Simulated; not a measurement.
Input and command of a calculation (plane waves; scalar-relativistic PAW potentials unless the input names others):

```yaml
crystal:
  lattice:
    - [4.032, 0.0, 0.0]
    - [0.0, 4.032, 0.0]
    - [0.0, 0.0, 4.032]
  atoms:
    - { symbol: Sr, position: [0.0, 0.0, 0.0] }
    - { symbol: Tl, position: [0.5, 0.5, 0.5] }
basis:
  ecutwfc: 420
kpoints:
  mp_grid: { grid: [12, 12, 12] }
hamiltonian:
  xc: PBE-sol
scf:
  occupations: { method: gaussian, width: 0.15 }
  max_iter: 75
output:
  forces: true
  eigenvalues: true
  stress: true
```

```bash
dft run input.yaml --threads 1 --pin off --max-ram 1228MiB --backend cpu --events-out ev --progress --plain --runs-dir out
```

Problem. What is wrong with this input?

Solution. The program refuses it, because of an unknown functional (hamiltonian.xc: "lda" → "PBE-sol"; the functional meant is spelt pbesol). With the sound run's settings it is accepted.

Abridged log:
```
Error: YAML parse error: error: line 14 column 7: hamiltonian.xc: unknown variant `PBE-sol`, expected one of `lda`, `lda-pw`, `pw92`, `pbe`, `pbesol`, `rpbe`, `revpbe`, `blyp`, `pbe0`, `revpbe0`, `b3lyp`, `b3lyp5`, `hse06`, `wpbeh`, `hiss`, `lc_wpbe`, `cam_b3lyp`, `hf`, `r2scan`, `r2scanh`, `r2scan0`, `r2scan50`
  --> <input>:14:7
   |
12 |   mp_grid: { grid: [12, 12, 12] }
13 | hamiltonian:
14 |   xc: PBE-sol
   |       ^ hamiltonian.xc: unknown variant `PBE-sol`, expected one of `lda`, `lda-pw`, `pw92`, `pbe`, `pbesol`, `rpbe`, `revpbe`, `blyp`, `pbe0`, `revpbe0`, `b3lyp`, `b3lyp5`, `hse06`, `wpbeh`, `hiss`, `lc_wpbe`, `cam_b3lyp`, `hf`, `r2scan`, `r2scanh`, `r2scan0`, `r2scan50`
15 | scf:
16 |   occupations: { method: gaussian, width: 0.15 }
   |
```